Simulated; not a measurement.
**Ir under changes of volume**

One of the cells (14.627 Å³/atom); the others are scaled copies at fixed shape and fractional positions:

```
Ir
1.0
     2.75138    0.00000    0.00000
    -1.37569    2.38276    0.00000
     0.00000    0.00000    4.46229
Ir
2
Cartesian
  0.0000 1.5885 1.1156
  1.3757 0.7943 3.3467
```

This isn't the form of Ir at room conditions, which is fcc.

```yaml
Program: an electronic-structure code
Functional: r2SCAN
Potentials_or_basis: all-electron LAPW, scalar-relativistic
Cutoff: 277 eV (chosen from the basis error)
Basis_error_allowed: 0.001 eV/atom
k_mesh: 11 × 11 × 6
Occupations: fermi-dirac, width 0.05 eV
Spin: no spin polarisation
```

```csv
volume (Å³/atom),energy over the lowest point (meV/atom),pressure (GPa)
13.749,23.74,15.4
14.042,4.15,6.4
14.335,0.00,-1.5
14.627,9.50,-8.5
14.920,31.05,-14.7
15.212,63.21,-20.1
15.505,?,?
```

What does the run at 15.505 Å³/atom give?

Energy over the lowest point 104.70 meV/atom; pressure -24.9 GPa.

Worked out: A Birch-Murnaghan fit of order 3 (a polynomial in V^(-2/3)) to the other rows has its minimum at 14.27 Å³/atom with B0 = V·E''(V) = 373 GPa and B' = 5.0 at fixed shape and positions, which overstates the stiffness. It gives 104.90 meV/atom at 15.505 Å³/atom, against the run's 104.70, and -dE/dV = -25.2 GPa, against -24.9.

Energies are extrapolated to zero smearing.

Timing: 7 timed runs behind this (r2SCAN single point; inputs of 2 atoms) needed 38 to 42 s of wall time each (median 40 s), on one thread of Arm Neoverse V1. Launch command: `dft run input.yaml --threads 1 --pin off --max-ram 3072MiB --backend cpu --events-out ev --progress --plain --runs-dir out`. The hosts were shared, so the times are rough. The program was a development build.
